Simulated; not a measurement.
Density of states of VClO (Pmmn, a = 3.347 Å, b = 3.780 Å, c = 7.949 Å, α = 90.00°, β = 90.00°, γ = 90.00°), in states per eV and primitive cell, averaged over bins of 0.5 eV. Computed with an electronic-structure code, DFT PBE+U+D3(BJ), scalar-relativistic, plane waves, PAW.

Plane waves to 420 eV, a k mesh through Γ of 8×8×4 on the computed 6-atom cell and Gaussian smearing (0.02 eV); U_eff V 3.25 eV on the d shells (Löwdin-orthogonalised atomic orbitals); collinear spin from starting moments 1.7 1.7 0 0 0 0 μB.

The cell is relaxed at this level. The states (both spins) are summed by tetrahedra on a 12×12×6 mesh at the self-consistent density. Energies are bin centres; the table starts no lower than −8 eV and ends at 6 eV, or lower where the solved bands end.

The gap is 1.67 eV at this level, with the zero inside it.

| E − E_F (eV) | total | V 3d up | V 3d down | Cl 3p down | Cl 3p up | O 2p down | O 2p up | V 4s up |
| --- | --- | --- | --- | --- | --- | --- | --- | --- |
| -7.10 | 0.57 | 0.16 | 0.00 | 0.00 | 0.02 | 0.00 | 0.35 | 0.03 |
| -6.60 | 1.71 | 0.43 | 0.02 | 0.01 | 0.10 | 0.13 | 0.92 | 0.07 |
| -6.10 | 3.29 | 0.45 | 0.19 | 0.06 | 0.11 | 1.25 | 1.03 | 0.04 |
| -5.60 | 3.30 | 0.48 | 0.19 | 0.16 | 0.21 | 1.21 | 0.88 | 0.03 |
| -5.10 | 6.47 | 0.92 | 0.33 | 0.71 | 1.29 | 1.51 | 1.48 | 0.06 |
| -4.60 | 5.50 | 0.53 | 0.47 | 1.38 | 0.63 | 1.53 | 0.78 | 0.03 |
| -4.10 | 4.83 | 0.48 | 0.33 | 1.11 | 1.11 | 0.92 | 0.72 | 0.04 |
| -3.60 | 6.76 | 0.54 | 0.34 | 1.95 | 2.05 | 0.97 | 0.71 | 0.04 |
| -3.10 | 9.16 | 0.92 | 0.23 | 2.30 | 2.77 | 1.49 | 1.26 | 0.03 |
| -2.60 | 6.25 | 0.45 | 0.16 | 2.95 | 1.17 | 1.01 | 0.42 | 0.01 |
| -2.10 | 1.21 | 0.58 | 0.01 | 0.27 | 0.16 | 0.04 | 0.14 | 0.00 |
| -1.60 | 3.68 | 2.45 | 0.00 | 0.00 | 0.66 | 0.00 | 0.52 | 0.02 |
| -1.10 | 3.26 | 1.87 | 0.00 | 0.00 | 0.56 | 0.00 | 0.76 | 0.03 |
| -0.60 | 0.00 | 0.00 | 0.00 | 0.00 | 0.00 | 0.00 | 0.00 | 0.00 |
| -0.10 | 0.00 | 0.00 | 0.00 | 0.00 | 0.00 | 0.00 | 0.00 | 0.00 |
| 0.40 | 0.00 | 0.00 | 0.00 | 0.00 | 0.00 | 0.00 | 0.00 | 0.00 |
| 0.90 | 1.24 | 1.15 | 0.00 | 0.00 | 0.03 | 0.00 | 0.03 | 0.00 |
| 1.40 | 2.05 | 1.79 | 0.00 | 0.00 | 0.09 | 0.00 | 0.09 | 0.01 |
| 1.90 | 1.51 | 0.65 | 0.67 | 0.01 | 0.04 | 0.02 | 0.07 | 0.00 |
| 2.40 | 5.66 | 2.53 | 2.08 | 0.07 | 0.31 | 0.05 | 0.27 | 0.01 |
| 2.90 | 5.83 | 1.53 | 3.18 | 0.14 | 0.22 | 0.14 | 0.38 | 0.00 |
| 3.40 | 8.05 | 1.52 | 4.99 | 0.26 | 0.11 | 0.23 | 0.58 | 0.02 |
| 3.90 | 4.36 | 0.00 | 3.67 | 0.17 | 0.00 | 0.34 | 0.00 | 0.00 |
| 4.40 | 3.30 | 0.00 | 2.42 | 0.13 | 0.00 | 0.61 | 0.00 | 0.00 |
| 4.90 | 0.10 | 0.00 | 0.00 | 0.00 | 0.00 | 0.00 | 0.00 | 0.04 |
| 5.40 | 0.25 | 0.00 | 0.00 | 0.00 | 0.01 | 0.00 | 0.00 | 0.08 |

The columns after the total are the main Löwdin projections on the occupied valence shells of the potentials; 7 others are left out. The rest of the total lies in those, in shells that are empty in the free atom, which aren't projected, and between the atoms.

The state reached may not be the lowest one. Moments started parallel, and an antiferromagnetic order may lie lower.

Only this magnetic start was tried.

Cost: 1 run of about 5.9 core-minutes, on Arm Neoverse V2 (shared hosts).